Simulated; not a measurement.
## Electrostatic potentials at the S nuclei in La3AgGeS7

Cell: a Materials Project structure (computed, not necessarily an observed phase).

Space group P6_3 (No. 173); a = 10.5225, c = 5.8984 Å, γ = 120.00°.

| site | Wyckoff | site symmetry | x | y | z |
| --- | --- | --- | --- | --- | --- |
| La | 6c | 1 | 0.6410 | 0.7654 | 0.4567 |
| Ag | 2a | 3.. | 0.0000 | 0.0000 | 0.8986 |
| Ge | 2b | 3.. | 0.3333 | 0.6667 | 0.0408 |
| S11 | 2b | 3.. | 0.6667 | 0.3333 | 0.1661 |
| S13 | 6c | 1 | 0.1744 | 0.9088 | 0.9427 |
| S14 | 6c | 1 | 0.1094 | 0.5875 | 0.1913 |

One atom of each set is listed.

Level of theory: DFT, r2SCAN, plane waves and PAW, scalar-relativistic, 500 eV cutoff, Γ-centred 3×3×5 k-points, Fermi–Dirac smearing 0.02 eV.

The potential at a nucleus is that of all electrons and the other nuclei. A higher potential binds the core electrons more strongly, so differences between sites of one element are the initial-state part of core-level shifts.

Problem. Rank the S sites by the potential at the nucleus, lowest first, and give each against the lowest.
A. S13: 1 Ag at 2.47 Å; also 4 La at 2.98–3.15 Å
B. S14: 1 Ge at 2.25 Å; also 3 La at 2.94–3.11 Å
C. S11: 1 Ge at 2.21 Å; also 3 La at 3.12 Å

Solution. A (0.00 V), B (0.28 V), C (0.42 V).

The largest force is 0.3 eV/Å, so the atoms aren't at the calculated equilibrium and relaxing them would move these values.

Cost: the run behind this (24 atoms in its input) needed 5.8 min on one thread of Arm Neoverse V1. Command: `dft run input.yaml --threads 1 --pin off --max-ram 2560MiB --backend cpu --events-out ev --progress --plain --runs-dir out`. The host was shared with other jobs. The program was a development build.
